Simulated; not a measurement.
## CaPd: how the free axis answers a strain

CaPd, Pm-3m, a = 3.538 Å. The structure is a Materials Project entry; whether it is the stable form wasn't checked. The program: PBE, PAW, 420 eV, Γ-centred 12×12×12 mesh on 2 atoms, Gaussian smearing 0.10 eV; no spin polarisation. Series: biaxial strain in the a-b plane, c and atoms relaxed; x is the strain in per cent. y is the change of c in per cent of 3.538 Å.

| x (%) | y (%) |
| --- | --- |
| -4.5 | 5.19 |
| -3.0 | 3.03 |
| -1.5 | 1.39 |
| 0.0 | 0.00 |
| 1.5 | -1.42 |
| 3.0 | -3.33 |
| 4.5 | ? |

Q: Fit y = c1 x + c2 x² to the other rows, say what c1 measures, and predict the missing y.

A: Least squares on the rows shown. y = −1.075 x + 0.007454 x². With no stress along c, c1 = −2C12/C11 = -1.075. With a term in x³ added, the coefficient of x becomes -0.9139, 15 % less, which shows how far this figure hangs on the form. At x = 4.5 the fit asked for gives -4.69 %. The run gave -5.92 %, so the fit is 1.23 % too high, 11 % of the span of the series, against an rms of 0.21 % on the fitted rows. The row lies outside the fitted range. With a term in x³ added, a fit to the same known rows predicts -5.88 %, so most of the miss is curvature that the known rows already hold.

Wall-clock times with 2 atoms in the input, where recorded: PBE single point, 3.4 s; PBE cell relaxation (6 runs), 13 to 29 s each. They ran on one thread (processor not recorded). Each time covers all that its run computed. The program was a development build.
